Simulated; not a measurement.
Runs of the program on GdCu2. Symmetry: Imma, No. 74, orthorhombic system. The conventional cell has a = 4.303 Å, b = 6.882 Å, c = 7.273 Å, α = 90.00°, β = 90.00°, γ = 90.00°. Around Gd (site symmetry mm2) lie 12 Cu at 2.96 to 3.13 Å. Cu (site symmetry m) is surrounded by 4 Cu at 2.48 to 2.70 Å. The cell is a database's computed one.

```tsv
spin	gap on the mesh (eV)	pressure (GPa)	moment (μB)	largest force (eV/Å)
collinear, ferrimagnetic start	none	2.3	0.00	0.03
collinear, antiferromagnetic start	none	2.3	0.00	0.03
collinear, ferromagnetic start	none	2.3	(a)	0.02
collinear, random start	none	2.3	0.00	0.03
```

Alike in all rows: task single point; level PBE; potentials or basis built-in PAW; cell as given; k mesh 7 × 7 × 7; cutoff (eV) 420; smearing fermi-dirac 0.05 eV.

**Question.** Estimate the missing entries.

**Answer.** (a) 14.34.

Caveats: spin-orbit coupling is left out, which moves the levels of the heavy elements; without U or exact exchange the f levels are misplaced, which can close gaps and shift moments and volumes.

A k mesh can miss the band edges, and the runs leave out spin-orbit coupling on Gd.

A gap of «none» marks a metal or a gap under the smearing width.

Run times: 4 timed runs behind this (PBE single point; inputs of 6 atoms) needed 67 s to 3.6 min of wall time each, on 2 threads of Intel Xeon Platinum 8259CL (Skylake/Cascade Lake). Launch command: `dft run input.yaml --threads 2 --pin off --max-ram 5632MiB --backend cpu --events-out ev --progress --plain --runs-dir out`. The hosts were shared with other jobs. The program was a development build.
